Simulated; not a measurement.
Density of states of CsCdCl3 (Pm-3m, a = 5.257 Å, b = 5.257 Å, c = 5.257 Å, α = 90.00°, β = 90.00°, γ = 90.00°), in states per eV and primitive cell, averaged over bins of 0.4 eV. Method: DFT r2SCAN, scalar-relativistic, plane waves, PAW.

Cutoff 500 eV; k points 6×6×6 on the computed 5-atom cell (Γ-centred); Gaussian smearing, width 0.02 eV; no spin polarisation.

The cell is relaxed at this level. The states (both spins) are summed by tetrahedra on a 9×9×9 mesh at the self-consistent density. Energies are bin centres; the table starts no lower than −8 eV and ends at 6 eV, or lower where the solved bands end.

The gap is 2.48 eV at this level, with the zero inside it.

```csv
E − E_F (eV),total,Cl 3p,Cd 4d,Cs 5p,Cd 5s,Cs 6s
-7.85,19.32,0.48,18.49,0.21,0.02,0.00
-7.45,0.20,0.00,0.19,0.00,0.00,0.00
-7.05,15.00,0.29,0.29,14.34,0.00,0.03
-6.65,0.00,0.00,0.00,0.00,0.00,0.00
-6.25,0.00,0.00,0.00,0.00,0.00,0.00
-5.85,0.22,0.15,0.00,0.00,0.06,0.00
-5.45,0.63,0.45,0.01,0.00,0.16,0.00
-5.05,1.01,0.73,0.02,0.00,0.22,0.00
-4.65,1.62,1.18,0.06,0.00,0.31,0.00
-4.25,1.25,1.01,0.03,0.01,0.15,0.00
-3.85,1.53,1.45,0.01,0.02,0.01,0.00
-3.45,2.29,2.12,0.06,0.02,0.03,0.00
-3.05,2.55,2.26,0.11,0.02,0.05,0.05
-2.65,7.33,6.62,0.19,0.14,0.05,0.21
-2.25,10.19,9.79,0.12,0.11,0.02,0.03
-1.85,11.25,10.97,0.12,0.05,0.01,0.01
-1.45,5.14,4.91,0.19,0.01,0.00,0.00
-1.05,0.00,0.00,0.00,0.00,0.00,0.00
-0.65,0.00,0.00,0.00,0.00,0.00,0.00
-0.25,0.00,0.00,0.00,0.00,0.00,0.00
0.15,0.00,0.00,0.00,0.00,0.00,0.00
0.55,0.00,0.00,0.00,0.00,0.00,0.00
0.95,0.00,0.00,0.00,0.00,0.00,0.00
1.35,0.02,0.00,0.00,0.00,0.02,0.00
1.75,0.12,0.01,0.00,0.00,0.09,0.00
2.15,0.20,0.03,0.00,0.00,0.14,0.00
2.55,0.28,0.04,0.00,0.00,0.19,0.00
2.95,0.39,0.07,0.00,0.00,0.25,0.00
3.35,0.55,0.11,0.00,0.00,0.34,0.01
3.75,0.84,0.19,0.00,0.00,0.50,0.01
4.15,0.82,0.18,0.00,0.00,0.48,0.01
4.55,0.73,0.16,0.00,0.00,0.40,0.01
4.95,0.64,0.13,0.00,0.00,0.32,0.01
5.35,0.42,0.07,0.00,0.00,0.16,0.01
5.75,0.74,0.01,0.00,0.00,0.01,0.13
```

The columns after the total are the main Löwdin projections on the occupied valence shells of the potentials; 1 other is left out. The rest of the total lies in those, in shells that are empty in the free atom, which aren't projected, and between the atoms.

Spin-orbit coupling is left out, which matters for the bands of heavy elements.

Symmetry holds off the tilts and polar distortions that many cubic perovskites undergo.

Cost: 1 run of about 1.3 core-minutes, on Arm Neoverse V1 (shared hosts).